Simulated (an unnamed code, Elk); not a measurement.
**Ti: Fourier components of the all-electron density**

```
CELL_PARAMETERS angstrom
-1.64100 1.64100 1.64100
1.64100 -1.64100 1.64100
1.64100 1.64100 -1.64100
ATOMIC_POSITIONS crystal
Ti 0.00000 0.00000 0.00000
```

Structure: COD 9012924, as refined from experiment and not relaxed.

Level of theory: DFT, PBE, all-electron APW+lo, Dirac cores, scalar-relativistic bands in Elk 11.2.3 with local patches.

Numerical set-up: a Γ-centred 12×12×12 k mesh, Fermi–Dirac smearing of 0.0272 eV, R·Kmax = 8 on the mean sphere radius, lmax = 10, no spin polarisation; the unnamed code's LAPW agrees with Elk's plain run of this crystal in finding no gap (where the two part, Elk's levels and gaps are left out).

|F| is in electrons for the cell listed above (1 atom), for atoms at rest (no thermal factor, no anomalous dispersion); h k l refer to that cell's reciprocal vectors, one member of each set of equal d and |F|.

| h k l | count | d (Å) | sin θ/λ (1/Å) | F modulus (e) |
| --- | --- | --- | --- | --- |
| 1 0 0 | 12 | 2.3207 | 0.215 | ? |
| 1 -1 1 | 6 | 1.6410 | 0.305 | 13.06 |
| 1 -2 0 | 24 | 1.3399 | 0.373 | 11.44 |
| 0 2 0 | 12 | 1.1604 | 0.431 | ? |
| 2 -1 1 | 24 | 1.0379 | 0.482 | 9.43 |
| 1 1 1 | 8 | 0.9474 | 0.528 | 8.81 |
| 0 2 -3 | 48 | 0.8772 | 0.570 | 8.31 |
| 2 -2 -2 | 6 | 0.8205 | 0.609 | 7.93 |
| 0 0 3 | 12 | 0.7736 | 0.646 | 7.62 |
| 2 2 -3 | 24 | 0.7736 | 0.646 | 7.62 |
| 1 -1 3 | 24 | 0.7339 | 0.681 | 7.36 |
| 1 -4 2 | 24 | 0.6997 | 0.715 | ? |
| 2 -4 0 | 24 | 0.6699 | 0.746 | 6.96 |
| 3 -2 -3 | 24 | 0.6437 | 0.777 | 6.79 |
| 0 4 -1 | 48 | 0.6437 | 0.777 | 6.79 |
| 2 -4 3 | 48 | 0.5992 | 0.834 | 6.50 |
| 4 -4 0 | 12 | 0.5802 | 0.862 | 6.37 |

Problem. Fill in the row 1 -4 2.

Solution. |F| = 7.15 e.

Problem. Fill in the row 0 2 0.

Solution. |F| = 10.28 e.

Problem. Fill in the row 1 0 0.

Solution. |F| = 15.42 e.

Problem. What is F(000)?

Solution. The number of electrons in the cell, 22.

Wall time: unnamed code, 7.4 s, on one thread (processor not recorded). Time covers all that its run computed. The unnamed code was a development build.
